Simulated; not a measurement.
# Density of states of LiRhO2

```cif
data_structure
_symmetry_space_group_name_H-M 'R-3m:H'
_symmetry_Int_Tables_number 166
_cell_length_a 3.0200
_cell_length_b 3.0200
_cell_length_c 14.3000
_cell_angle_alpha 90.000
_cell_angle_beta 90.000
_cell_angle_gamma 120.000
_cell_volume 112.95
loop_
_atom_site_label
_atom_site_type_symbol
_atom_site_symmetry_multiplicity
_atom_site_Wyckoff_symbol
_atom_site_fract_x
_atom_site_fract_y
_atom_site_fract_z
_atom_site_occupancy
Li1 Li 3 b 0.33333 0.66667 0.16667 1
Rh1 Rh 3 a 0.00000 0.00000 0.00000 1
O1 O 6 c 0.00000 0.00000 0.25000 1
```

The runs use the primitive cell with vectors (1.510, 0.872, 4.767), (-1.510, 0.872, 4.767), (0.000, -1.744, 4.767) Å, to which the k mesh refers.

The structure is trigonal, space group R-3m (No. 166). The conventional cell has a = 3.020 Å, b = 3.020 Å, c = 14.300 Å, α = 90.00°, β = 90.00°, γ = 120.00°. Li (site symmetry -3m) has 6 O at 2.11 Å as nearest neighbours. Rh (site symmetry -3m) has 6 O at 2.11 Å as nearest neighbours. Around O (site symmetry 3m) lie 3 Li at 2.11 Å and 3 Rh at 2.11 Å.

The cell comes from COD entry 1008161, which wasn't checked; take it as a given geometry. Its inner coordinates are ideal values, not refined ones.

The calculation used DFT, PBE, all-electron LAPW, scalar-relativistic.

Sampling and basis: a Γ-centred 14×14×14 k mesh, Fermi–Dirac smearing of 0.08 eV, basis error target 1 meV/atom, no spin polarisation.

(1) Which of the resolved shells contributes most in the top eV of the valence band?

(2) Where is the centre of the filled Rh 4d states between -13 eV and the top of the filled states?

(3) Tabulate the density of states.

Answers

(1) Rh 4d, with 77 % of all states there; O 2p follows with 22 %.

(2) -2.49 eV from the valence-band top.

(3) States per eV and cell, averaged over 0.4 eV, from -5.7 to 2.5 eV, with energies (bin centres) from the valence-band top; empty bins are left out. The partial columns, the largest 3 alone, are projections on Löwdin-orthogonalised atomic shells (those that the program's projection atoms carry: the occupied ones and, for some elements, an empty d or f shell; other empty shells have no column), summed over atoms of an element. Weights on diffuse s and p shells depend on that basis and aren't pure angular character.
```tsv
E (eV)	total	O 2p	Rh 4d	O 2s
-5.6	4.26	2.74	1.31	0.05
-5.2	4.51	2.81	1.57	0.04
-4.8	2.29	1.63	0.52	0.05
-4.4	2.61	1.83	0.65	0.06
-4.0	2.29	1.72	0.48	0.03
-3.6	2.82	2.33	0.40	0.02
-3.2	2.93	2.60	0.26	0.02
-2.8	1.40	1.28	0.09	0.01
-2.4	0.30	0.28	0.01	0.00
-2.0	0.25	0.05	0.19	0.00
-1.6	1.87	0.39	1.43	0.02
-1.2	3.01	0.65	2.30	0.01
-0.8	1.52	0.40	1.11	0.00
-0.4	4.92	1.06	3.80	0.01
0.0	3.43	0.71	2.66	0.00
1.2	0.33	0.09	0.20	0.03
1.6	3.36	1.12	1.97	0.15
2.0	5.82	2.25	3.31	0.14
2.4	0.49	0.19	0.27	0.02
```

Time and hardware: the run behind this (4 atoms in its input) needed 3.3 min (wall time) on one thread of Arm Neoverse V1, with a peak memory of 1.8 GiB. Launch command: `dft run input.yaml --threads 1 --pin off --max-ram 3072MiB --backend cpu --events-out ev --progress --plain --runs-dir out`. The host was shared with other jobs. The program was a development build.
